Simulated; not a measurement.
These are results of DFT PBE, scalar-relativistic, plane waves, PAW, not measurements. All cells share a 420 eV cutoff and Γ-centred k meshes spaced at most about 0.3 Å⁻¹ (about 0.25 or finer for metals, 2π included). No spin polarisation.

Each guess is relaxed in cell and atoms at zero pressure, on a coarse mesh first where it starts far from rest and then on a converged one. The steps can't lower the symmetry of the start, but it can rise. Energies are static (0 K, no zero-point motion).

This guess for NbC isn't its lowest structure:

```xyz
2
Lattice="1.8087 1.0443 2.5333 -1.8087 1.0443 2.5333 0.0000 -2.0885 2.5333" Properties=species:S:1:pos:R:3 pbc="T T T"
Nb    0.0000    0.0000    2.5116
C     0.0000    0.0000    0.9484
```

**Question.** Where does the relaxation end?

**Answer.** R3m at 14.4 Å³/atom → F-43m (zinc blende type) at 14.2 Å³/atom. Conventional cell: a = 4.840 Å. Nb has 4 C at 2.10 Å; C has 4 Nb at 2.10 Å.

```cif
data_structure
_symmetry_space_group_name_H-M 'F-43m'
_symmetry_Int_Tables_number 216
_cell_length_a 4.8396
_cell_length_b 4.8396
_cell_length_c 4.8396
_cell_angle_alpha 90.000
_cell_angle_beta 90.000
_cell_angle_gamma 90.000
_cell_volume 113.35
loop_
_atom_site_label
_atom_site_type_symbol
_atom_site_symmetry_multiplicity
_atom_site_Wyckoff_symbol
_atom_site_fract_x
_atom_site_fract_y
_atom_site_fract_z
_atom_site_occupancy
Nb1 Nb 4 d 0.25000 0.25000 0.75000 1
C1 C 4 b 0.50000 0.00000 0.00000 1
```

**Question.** Compare it with the lowest NbC structure at this level.

**Answer.** It lies 0.57 eV/atom above the lowest of the 12 forms computed, a structure that the Crystallography Open Database (COD) lists, of the rock salt type. Space group Fm-3m (No. 225), cubic, a = 4.485 Å. Nb has 6 C at 2.24 Å; C has 6 Nb at 2.24 Å. That form has 11.3 Å³/atom and no gap on its mesh, nor has the guess's end. Counting C atoms around Nb (those within 1.25 times the shortest such distance or 1.15 times the sum of covalent radii), the guess's end has Nb 4 and the lowest form has Nb 6. Shaken at random and relaxed again, the guess's end came back.

Some structure types and database cells were kept out of the candidates from the start, so a known form may be missing.
